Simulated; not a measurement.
# Ag3SI: one candidate structure, part 2 of 2

Aim: relax Ag3SI from this start, structure reported for this formula (Pm-3m, No. 221), and see where it ends.

DFT PBE, scalar-relativistic, plane waves, PAW. The steps go on from the part before.

## (4) Variant: mp_grid.grid [9, 9, 9]

input.yaml reads:

```yaml
crystal:
  lattice:
    - [4.9931812409, 0.0, 0.0]
    - [0.0, 4.9931812409, 0.0]
    - [0.0, 0.0, 4.9931812409]
  atoms:
    - { symbol: Ag, position: [0.5, 0.5, 0.0] }
    - { symbol: Ag, position: [0.0, 0.5, 0.5] }
    - { symbol: Ag, position: [0.5, 0.0, 0.5] }
    - { symbol: S, position: [0.5, 0.5, 0.5] }
    - { symbol: I, position: [0.0, 0.0, 0.0] }
basis:
  ecutwfc: 420
kpoints:
  mp_grid: { grid: [9, 9, 9] }
hamiltonian:
  xc: pbe
scf:
  occupations: { method: gaussian, width: 0.02 }
output:
  forces: true
  eigenvalues: true
  stress: true
```

Command:

```sh
> dft run input.yaml --threads 1 --pin off --max-ram 2560MiB --backend cpu --events-out ev --progress --plain --runs-dir out
```

Output (excerpt; [...] marks lines left out):

```text
Warning: RAYON_NUM_THREADS=1 ignored (pool sized by the plan → 1); use --threads N
[...]
Pseudopotentials: kind: paw
Pseudopotential: Ag, paw, valence charge 19, recommended cutoff 420 eV (normal), Ag.paw
Pseudopotential: S, paw, valence charge 6, recommended cutoff 420 eV (normal), S.paw
Pseudopotential: I, paw, valence charge 17, recommended cutoff 420 eV (normal), I.paw
Functional definition: PBE
[...]
Crystal: 5 atoms, lattice volume = 124.489 Å³
Basis set: ecut = 420 eV, 2469 PW (Γ), exchange–correlation on 72×72×72 points (8 copies of the dense FFT grid, shifted against one another)
Bands: 48, of which v1, the nominal top of the filled ones, is band 40 counted from 1 (39 counted from 0)
Symmetry: 48 space group operations
Space group: Pm-3m (ITA 221), of the structure as read, at distance tolerance 5.0e-5 Å
k-points: 35 of 729
[...]
SCF iter   1: F=—  HF=-31186.830370 eV  |F-HF|=—  |Δ(HF+E_count)|=         —  Δρ=1.68e-3  dr2=9.36e-3  ethr=1.77e-3  ⟨swp⟩=7.2  Hψ=6348  notcnv=0  defer=5
[...]
SCF iter   7: F=-31186.831074 eV  HF=-31186.831074 eV  |F-HF|=8.78e-9  |Δ(HF+E_count)|=   1.10e-7  Δρ=3.22e-6  dr2=1.76e-8  ethr=1.25e-10  ⟨swp⟩=8.9  Hψ=6548  notcnv=0
[...]
SCF converged after 7 iterations
Free energy (F): -31186.831074 eV
[...]
E sigma→0 (E₀):  -31186.831074 eV
Fermi energy:    9.531673 eV
[...]
--- Forces (eV/Å), atoms counted from 1 ---
  atom   1  Ag     0.00000000    -0.00000000    -0.00000000
  atom   2  Ag     0.00000000     0.00000000     0.00000000
  atom   3  Ag    -0.00000000    -0.00000000    -0.00000000
  atom   4  S      0.00000000    -0.00000000     0.00000000
  atom   5  I     -0.00000000    -0.00000000     0.00000000
[...]
--- Stress (GPa, compression-positive) ---
       -0.012628      -0.000000       0.000000
       -0.000000      -0.012628       0.000000
        0.000000       0.000000      -0.012628
  P = ⅓ Tr σ = -0.0126 GPa (-0.126 kbar)
--- Band table (eV; the first three rows and the last of 35) ---
[...]
```

It took 11 s on 1 thread of Arm Neoverse V1, shared host; peak memory 0.46 GiB.

```csv
run,ending,energy change,pressure (GPa),gap (eV),force (eV/Å),cycles,time
step 3,converged,0,0.0,0.63,0.00,-,33 s
variant,converged,0.0 meV/atom,0.0,0.67,0.00,7,11 s
```

Changing the k-point mesh moves the energy by 0.0 meV/atom, and the gap on the mesh goes from 0.63 to 0.67 eV. Sampling errors of the energy have no fixed sign. A gap read on a mesh depends on which points the mesh holds, and a coarse mesh shifts the density too.

## (5) Second relaxation

input.yaml reads:

```yaml
crystal:
  lattice:
    - [4.9931812409, 0.0, 0.0]
    - [0.0, 4.9931812409, 0.0]
    - [0.0, 0.0, 4.9931812409]
  atoms:
    - { symbol: Ag, position: [0.5, 0.5, 0.0] }
    - { symbol: Ag, position: [0.0, 0.5, 0.5] }
    - { symbol: Ag, position: [0.5, 0.0, 0.5] }
    - { symbol: S, position: [0.5, 0.5, 0.5] }
    - { symbol: I, position: [0.0, 0.0, 0.0] }
basis:
  ecutwfc: 420
kpoints:
  mp_grid: { grid: [6, 6, 6] }
hamiltonian:
  xc: pbe
scf:
  occupations: { method: gaussian, width: 0.02 }
output:
  forces: true
  stress: true
  eigenvalues: true
relax:
  adjacent_minimum: "off"
  f_tol: 0.01
  max_steps: 80
  cell: { stress_tol: 0.05 }
```

Command:

```sh
> dft run input.yaml --threads 1 --pin off --max-ram 2560MiB --backend cpu --events-out ev --progress --plain --runs-dir out
```

Output (excerpt; [...] marks lines left out):

```text
Warning: RAYON_NUM_THREADS=1 ignored (pool sized by the plan → 1); use --threads N
[...]
[... 5 set-up lines as earlier in the session ...]
[...]
Crystal: 5 atoms, lattice volume = 124.489 Å³
Basis set: ecut = 420 eV, 2469 PW (Γ), exchange–correlation on 72×72×72 points (8 copies of the dense FFT grid, shifted against one another)
Bands: 48, of which v1, the nominal top of the filled ones, is band 40 counted from 1 (39 counted from 0)
[... 2 set-up lines as earlier in the session ...]
k-points: 20 of 216
[...]
  atom   3  Ag     0.00000000    -0.00000000     0.00000000
  atom   4  S      0.00000000    -0.00000000    -0.00000000
  atom   5  I     -0.00000000     0.00000000    -0.00000000
[...]
--- Stress (GPa, compression-positive) ---
       -0.012345       0.000000       0.000000
        0.000000      -0.012345       0.000000
        0.000000       0.000000      -0.012345
  P = ⅓ Tr σ = -0.0123 GPa (-0.123 kbar)
--- Band table (eV; the first three rows and the last of 20) ---
[...]
--- Relaxed structure (1 steps of the walk, 1 accepted, 1 SCFs on fresh bases) ---
  F+E_penalty+E_count = -31186.83101238 eV   max|allowed force component| = 6.569e-29 eV/Å   (the final SCF, on the basis selected at the relaxed cell)
  cell:  # Å, volume = 124.4893 Å³
    - [4.9931812409, 0.0, 0.0]
    - [0.0, 4.9931812409, 0.0]
    - [0.0, 0.0, 4.9931812409]
  atoms:
    - { symbol: Ag, position: [0.5, 0.5, 0.0] }
    - { symbol: Ag, position: [0.0, 0.5, 0.5] }
    - { symbol: Ag, position: [0.5, 0.0, 0.5] }
    - { symbol: S, position: [0.5, 0.5, 0.5] }
    - { symbol: I, position: [0.0, 0.0, 0.0] }
```

Run time: 15 s. Hardware: 1 thread of Arm Neoverse V1, shared host; peak memory 0.42 GiB.

The steps of the relaxation:

| step | E - E(step 1) (eV/cell) | largest force component (eV/Å) | pressure (GPa) | volume (Å³) |
| --- | --- | --- | --- | --- |
| 1 | 0.0000 | 0.0000 | -0.01 | 124.49 |
| 2 | 0.0000 | 0.0000 | -0.01 | 124.49 |

Step 1 is the start. Step 2 repeats the geometry before it on a plane-wave basis chosen anew for that cell, so its energy need not be comparable with the rows above.

|  | before | after | change |
| --- | --- | --- | --- |
| a (Å) | 4.993 | 4.993 | 0.0 % |
| b (Å) | 4.993 | 4.993 | 0.0 % |
| c (Å) | 4.993 | 4.993 | 0.0 % |
| volume (Å³/atom) | 24.90 | 24.90 | 0.0 % |
| shortest distance (Å) | 2.497 | 2.497 | 0.0 % |
| space group (0.01 Å) | Pm-3m | Pm-3m | same |

Forces and stress were held to the start's 48 operations: a distortion of lower symmetry was not tested.

## (6) Results

What follows sums up all 2 parts. Changes of volume or cell count from the first structure of part 1.

Formation energies count from the elements, computed with the same settings in runs not shown here.

| quantity | value |
| --- | --- |
| cell | a = 4.993 Å, b = 4.993 Å, c = 4.993 Å, α = 90.00°, β = 90.00°, γ = 90.00° |
| space group | Pm-3m (No. 221) |
| volume | 24.90 Å³/atom |
| gap on the mesh | 0.63 eV |
| formation energy from the elements | -0.042 eV/atom |

In words: The space group stayed Pm-3m, and from the first guess the volume went from 23.39 to 24.90 Å³/atom. With -0.04 eV/atom it lies under the elements, which doesn't yet make it stable against other compounds of them. These runs have no spin-orbit coupling; with I it would split and shift bands.

These are semilocal Kohn-Sham gaps, which aren't the measured quantity. Such gaps usually fall short of the measured ones; spin-orbit coupling, left out here, narrows gaps with I, so the two errors partly cancel.
